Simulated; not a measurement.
Method: DFT PBE, scalar-relativistic, plane waves, PAW. All cells share a 420 eV cutoff and Γ-centred k meshes spaced about 0.3 Å⁻¹ or finer (0.25 for metals, 2π included). Collinear spin in cells that started with moments and kept them past the coarse steps, no spin elsewhere.

These are static total energies at zero pressure. All come from trial cells, and lower structures may exist.

Task: Which of these relaxed structures of MnAs is the lowest in energy?
A.

Space group Fm-3m (No. 225). a = 5.167 Å, b = 5.167 Å, c = 5.167 Å, α = 90.00°, β = 90.00°, γ = 90.00°
```
atom  site  symmetry       x       y       z
  Mn    4a      m-3m  0.0000  0.0000  0.0000
  As    4b      m-3m  0.5000  0.0000  0.0000
```

B.

Space group P6_3/mmc (No. 194). a = 3.656 Å, b = 3.656 Å, c = 5.502 Å, α = 90.00°, β = 90.00°, γ = 120.00°
| atom | site | symmetry | x | y | z |
| --- | --- | --- | --- | --- | --- |
| Mn | 2a | -3m. | 0.0000 | 0.0000 | 0.5000 |
| As | 2d | -6m2 | 0.3333 | 0.6667 | 0.7500 |

Result: B. It has the nickel arsenide type, space group P6_3/mmc (No. 194); the next, A, with the rock salt type, space group Fm-3m (No. 225), lies 149 meV/atom higher. Largest moments: B 2.9 μB, A 3.6 μB. Counting As atoms around Mn (those within 1.25 times the shortest such distance or 1.15 times the sum of covalent radii), the lowest and the next both have Mn 6.

The magnetic state reached may not be the lowest. Cells relaxed within their symmetry can be saddle points. The P6_3/mmc cell has the structure into which a cell as deposited in COD relaxes. Some structure types and database cells were kept out of the candidates from the start, so a known form may be missing.

Cost: 8 of the runs behind this (PBE cell relaxation; inputs of 2 to 4 atoms) needed 93 s to 6.9 min of wall time each (median 3.4 min), on one thread of Intel Xeon at 2.5 GHz (Skylake/Cascade Lake). Launch command: `dft run input.yaml --threads 1 --pin off --max-ram 2560MiB --backend cpu --events-out ev --progress --plain --runs-dir out`. The hosts were shared with other jobs. The program was a development build.
